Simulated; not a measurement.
# HfTe2: the cost of one run

Method: DFT PBE+D3(BJ), scalar-relativistic, plane waves, PAW.

6 further runs of the same task are left out: 6 set aside as unsound or not needed.

## 1. The structure to begin with

Symmetry: P-3m1, No. 164, trigonal system. The conventional cell has a = 3.889 Å, b = 3.889 Å, c = 6.570 Å, α = 90.00°, β = 90.00°, γ = 120.00°. Hf (site symmetry -3m) has 6 Te at 2.87 Å as nearest neighbours. Te (site symmetry 3m) is surrounded by 3 Hf at 2.87 Å.

Structure file:

```
Hf Te
1.0
     3.88891    0.00000    0.00000
    -1.94445    3.36789    0.00000
     0.00000    0.00000    6.57007
Hf Te
1 2
Direct
  0.00000 0.00000 0.00000
  0.33333 0.66667 0.27272
  0.66667 0.33333 0.72728
```

It goes back to an entry of the Materials Project.

This cell was relaxed beforehand with the same method: volume 28.68 Å³/atom, gap on the mesh none (metal).

## 2. The scan

The energy is mapped over two normal modes frozen in (zone-centre modes of the cell shown, which folds in the wave vector (0, 0, 1/2) of the primitive cell).

- amplitude of mode 5 (27 cm⁻¹), largest displacement: 11 values from −0.453 to 0.453 Å
- amplitude of mode 17 (185 cm⁻¹), largest displacement: 11 values from −0.077 to 0.077 Å

Nothing else is relaxed (the cell and all other modes fixed). Energies count from the relaxed high-symmetry cell. Points are written as (first, second).

The modes come from a phonon run on the reference cell, made beforehand.

The patterns, per unit of each coordinate (Å):

```tsv
atom	x1	y1	z1	x2	y2	z2
Hf1	0.000	1.000	0.000	0.000	0.000	1.000
Hf2	0.000	-1.000	0.000	0.000	0.000	1.000
Te3	0.000	0.968	0.000	0.000	0.000	-0.699
Te4	0.000	-0.968	0.000	0.000	0.000	-0.699
Te5	0.000	-0.968	0.000	0.000	0.000	-0.699
Te6	0.000	0.968	0.000	0.000	0.000	-0.699
```

## 3. Grid point (−0.362 Å, −0.077 Å)

input.yaml

```yaml
crystal:
  lattice:
    - [3.8889075168, 0.0, 0.0]
    - [-1.9444537584, 3.3678927025, 0.0]
    - [0.0, 0.0, 13.1401360848]
  atoms:
    - { symbol: Hf, position: [-0.0538021891, -0.1076043782, -0.0058599089] }
    - { symbol: Hf, position: [0.0538021891, 0.1076043782, 0.4941400911] }
    - { symbol: Te, position: [0.2812280234, 0.5624560469, 0.1404609018] }
    - { symbol: Te, position: [0.3854386432, 0.7708772865, 0.6404609018] }
    - { symbol: Te, position: [0.7187719766, 0.4375439531, 0.3677359902] }
    - { symbol: Te, position: [0.6145613568, 0.2291227135, 0.8677359902] }
basis:
  ecutwfc: 420
kpoints:
  mp_grid: { grid: [12, 12, 4] }
hamiltonian:
  xc: pbe
  pseudopotentials: { kind: paw, paw: { folder: soft_1 } }
  dispersion: d3bj
scf:
  occupations: { method: gaussian, width: 0.15 }
output:
  forces: true
  stress: true
  eigenvalues: true
  write_density: true
  write_potential: true
  elf: true
  volumetric_format: npy
```

The run is started by

```bash
dft run input.yaml --threads 4 --pin off --max-ram 8192MiB --backend cpu --events-out ev --progress --plain --runs-dir out
```

Q: Estimate wall time and peak memory on 4 threads of Intel Xeon Platinum 8488C (Sapphire Rapids), shared host.

About 62 s, with a peak of 1.5 GiB.
